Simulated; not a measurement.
**WN2: stress in a strained cell**

Aim: deform WN2 (zz strain of +1 %) and compute stress, forces and field gradients with LAPW and PAW.

Computed with an electronic-structure code (DFT LDA, scalar-relativistic, unless a step's input says otherwise).

7 further runs of the same task are left out: 7 that didn't finish. Runs told in other sessions of the task aren't counted.

## (1) The system as given

Symmetry: R-3m, No. 166, trigonal system. Conventional cell: a = 2.890 Å, b = 2.890 Å, c = 16.400 Å, α = 90.00°, β = 90.00°, γ = 120.00°. Around W (site symmetry -3m) lie 6 W at 2.89 Å and 8 N at 2.90 to 3.06 Å. N (site symmetry 3m) is surrounded by 3 N at 1.70 Å.

As a file:

```cif
data_structure
_symmetry_space_group_name_H-M 'R-3m:H'
_symmetry_Int_Tables_number 166
_cell_length_a 2.8900
_cell_length_b 2.8900
_cell_length_c 16.4000
_cell_angle_alpha 90.000
_cell_angle_beta 90.000
_cell_angle_gamma 120.000
_cell_volume 118.62
loop_
_atom_site_label
_atom_site_type_symbol
_atom_site_symmetry_multiplicity
_atom_site_Wyckoff_symbol
_atom_site_fract_x
_atom_site_fract_y
_atom_site_fract_z
_atom_site_occupancy
W1 W 3 a 0.00000 0.00000 0.00000 1
N1 N 6 c 0.33333 0.66667 0.84367 1
```

The file gives the conventional cell by its symmetry; the runs use the cell typed in the input.

Atoms are numbered in the order of the input: W1, N2, N3.

## (2) After the deformation

Space group R-3m before, R-3m after.

## (3) All-electron LAPW

The input, input.yaml:

```yaml
crystal:
  lattice:
    - [1.4449992602, 0.8342707119, 5.5213367]
    - [-1.4449992602, 0.8342707119, 5.5213367]
    - [0.0, -1.6685414237, 5.5213367]
  atoms:
    - { symbol: W, position: [0.0, 0.0, 0.0] }
    - { symbol: "N", position: [0.177, 0.177, 0.177] }
    - { symbol: "N", position: [0.823, 0.823, 0.823] }
kpoints:
  mp_grid: { grid: [16, 16, 16] }
  band_path:
    path:
      - [0.0, 0.0, 0.0]
      - [0.5, 0.5, 0.5]
      - [0.8181126457, 0.1818873543, 0.5]
      - [0.5, -0.1818873543, 0.1818873543]
      - [0.5, 0.0, 0.0]
      - [0.0, 0.0, 0.0]
      - [0.3409436771, -0.3409436771, 0.0]
      - [0.6590563229, 0.0, 0.3409436771]
      - [0.5, 0.0, 0.5]
    npoints: 5
scf:
  occupations: { method: fermi_dirac, width: 0.08 }
hamiltonian:
  xc: lda
  pseudopotentials: { kind: all_electron, lapw: { basis_error: 0.0005 } }
output:
  forces: true
  stress: true
  eigenvalues: true
```

Run with:

```
dft run input.yaml --threads 1 --pin off --max-ram 4096MiB --backend cpu --events-out ev --progress --plain --runs-dir out
```

Standard output, cut to the lines that bear on the results:

```text
LAPW: plane waves up to 11.021 Å⁻¹, error target 5.0e-4 eV per atom; small_component_spin mean_spin; N in spheres of 0.852 Å, 7 of its electrons in bands, Dirac shells []; W in spheres of 1.174 Å, 46 of its electrons in bands, Dirac shells []
[...]
Pseudopotentials: kind: all_electron
Pseudopotential: W, LAPW, valence charge 46, Koelling and Harmon's equation, gaussian nucleus
Pseudopotential: N, LAPW, valence charge 7, Koelling and Harmon's equation, gaussian nucleus
Functional definition: SPW92
[...]
Crystal: 3 atoms, lattice volume = 39.937 Å³
Basis set: ecut = 462.7905513502391 eV, 889 PW (Γ), FFT grids on a1−a3, a2−a3, a3, exchange–correlation at level 2
Bands: 36, of which v1, the nominal top of the filled ones, is band 30 counted from 1 (29 counted from 0)
Symmetry: 12 space group operations
Space group: R-3m (ITA 166), of the structure as read, at distance tolerance 3.4e-5 Å
k-points: 417 of 4096
[...]
SCF iter   1: F=—  HF=-441899.535978 eV  |F-HF|=—  |Δ(HF+E_count)|=         —  Δρ=6.05e-2  dr2=1.57e0  ethr=2.61e-3  ⟨swp⟩=2.0  Hψ=93733  notcnv=0
[...]
the basis was enlarged: its passes take 251.2 KiB over the memory plan, 1 of 1 planned eigensolver slots
[...]
SCF iter   8: F=-441898.889578 eV  HF=-441898.889578 eV  |F-HF|=1.34e-9  |Δ(HF+E_count)|=   3.34e-8  Δρ=4.81e-6  dr2=5.85e-9  ethr=2.37e-10  ⟨swp⟩=2.9  Hψ=44422  notcnv=0
[...]
NSCF: frozen V_eff on 41 k-points
SCF converged after 8 iterations
Free energy (F): -441898.889578 eV
[...]
E sigma→0 (E₀):  -441898.864338 eV
Entropy (-TS):   -0.050480 eV (-16.827 meV/atom)
Fermi energy:    13.953605 eV
[...]
--- Forces (eV/Å), atoms counted from 1 ---
  atom   1  W     -0.00000000    -0.00000000    -0.00000000
  atom   2  N      0.00000000     0.00000000     0.29936534
  atom   3  N     -0.00000000    -0.00000000    -0.29936534
[...]
--- Stress (GPa, compression-positive) ---
      -31.438841       0.000000      -0.000000
        0.000000     -31.438841       0.000000
       -0.000000       0.000000     -22.392584
  P = ⅓ Tr σ = -28.4234 GPa (-284.234 kbar)
--- Band table (eV; the first three rows and the last of 417) ---
[...]
```

Wall time 4.4 min (1 thread of Arm Neoverse V2, shared host); peak memory 2.3 GiB.

This run gives: pressure -28.42 GPa; no gap; largest force 0.299 eV/Å.

## (4) PAW on the default files

The input, input.yaml:

```yaml
crystal:
  lattice:
    - [1.4449992602, 0.8342707119, 5.5213367]
    - [-1.4449992602, 0.8342707119, 5.5213367]
    - [0.0, -1.6685414237, 5.5213367]
  atoms:
    - { symbol: W, position: [0.0, 0.0, 0.0] }
    - { symbol: "N", position: [0.177, 0.177, 0.177] }
    - { symbol: "N", position: [0.823, 0.823, 0.823] }
kpoints:
  mp_grid: { grid: [16, 16, 16] }
scf:
  occupations: { method: fermi_dirac, width: 0.08 }
hamiltonian:
  xc: lda
  pseudopotentials: { kind: paw }
output:
  forces: true
  stress: true
  eigenvalues: true
  efg: { contact_densities: true }
```

Run with:

```
dft run input.yaml --threads 1 --pin off --max-ram 4096MiB --backend cpu --events-out ev --progress --plain --runs-dir out
```

Standard output, cut to the lines that bear on the results:

```text
[...]
W: output.efg is read without spin–orbit coupling, which moves field gradients at and beside such atoms by some per cent and up to a factor of two; PAW files take it under magnetization.noncollinear and magnetization.spin_orbit
[...]
Pseudopotentials: kind: paw
Pseudopotential: W, paw, valence charge 14, recommended cutoff 420 eV (normal)
Pseudopotential: N, paw, valence charge 5, recommended cutoff 420 eV (normal)
Functional definition: SPW92
[...]
Crystal: 3 atoms, lattice volume = 39.937 Å³
Basis set: ecut = 420 eV, 793 PW (Γ), FFT grids on a1−a3, a2−a3, a3
Bands: 16, of which v1, the nominal top of the filled ones, is band 12 counted from 1 (11 counted from 0)
Symmetry: 12 space group operations
Space group: R-3m (ITA 166), of the structure as read, at distance tolerance 3.4e-5 Å
k-points: 417 of 4096
[...]
--- Stress (GPa, compression-positive) ---
      -31.475975       0.000000      -0.000000
        0.000000     -31.475975       0.000000
       -0.000000       0.000000     -22.420700
  P = ⅓ Tr σ = -28.4576 GPa (-284.576 kbar)
--- PAW observables at the nuclei: V_zz in 10²¹ V/m², potentials from the cell's mean, atoms counted from 1 ---
  atom   1  W  V_zz =   +58.373400   η = 0.0000   by run symmetry: allowed
            electrostatic potential = -14806.013707 V   contact ρ = 8788721.246966 e/Å³
  atom   2  N  V_zz =    -7.151386   η = 0.0000   by run symmetry: allowed
            electrostatic potential = -517.278816 V   contact ρ = 1403.644620 e/Å³
  atom   3  N  V_zz =    -7.151386   η = 0.0000   by run symmetry: allowed
            electrostatic potential = -517.278816 V   contact ρ = 1403.644620 e/Å³
--- Band table (eV; the first three rows and the last of 417) ---
  k-point 0: bands = ["-63.0903", "-27.5420", "-26.6893", "-26.6893", "-8.6848", "3.2884", "5.0148", "6.0258", "6.0258", "7.0878", "10.1908", "11.0492", "11.0492", "13.2481", "13.4606", "13.4606"]
[...]
```

It took 12 s on 1 thread of Arm Neoverse V2, shared host; peak memory 0.52 GiB.

Read from it: pressure -28.46 GPa; no gap; largest force 0.298 eV/Å; Vzz W1 58.4 (η = 0.00), N2 -7.15 (η = 0.00) (10²¹ V/m²).

## (5) Stress and forces compared

Stress (GPa, compression positive):

| method | xx | yy | zz | yz | xz | xy |
| --- | --- | --- | --- | --- | --- | --- |
| LAPW | -31.44 | -31.44 | -22.39 | 0.00 | 0.00 | 0.00 |
| PAW | -31.48 | -31.48 | -22.42 | 0.00 | 0.00 | 0.00 |

Forces (eV/Å):

| atom | LAPW x | LAPW y | LAPW z | PAW x | PAW y | PAW z |
| --- | --- | --- | --- | --- | --- | --- |
| W1 | 0.000 | 0.000 | 0.000 | 0.000 | 0.000 | 0.000 |
| N2 | 0.000 | 0.000 | 0.299 | 0.000 | 0.000 | 0.298 |
| N3 | 0.000 | 0.000 | -0.299 | 0.000 | 0.000 | -0.298 |

```
method  pressure (GPa)  largest force (eV/Å)  Vzz W1 (10²¹ V/m²)  Vzz N2 (10²¹ V/m²)  SCF cycles, by the record's count
  LAPW          -28.42                 0.299                   –                   –                                  8
   PAW          -28.46                 0.298               58.37               -7.15                                  6
```

## (6) Outcome

```
                                 quantity                        value
                                 pressure  LAPW -28.42, PAW -28.46 GPa
largest shear or deviatoric stress (LAPW)                     6.03 GPa
```

In words: The largest part of the stress beyond the pressure is 6.03 GPa in size, in the zz component; the atoms are carried along and not relaxed. No run of the undeformed cell stands beside it, so pressure and stress hold what the given cell had before the change, as far as its symmetry allows. PAW: stress within 0.04 GPa of LAPW, forces within 2 meV/Å. Spin-orbit coupling is left out, though the cell holds W; in elements this heavy it can shift bands and gaps by tenths of an eV.
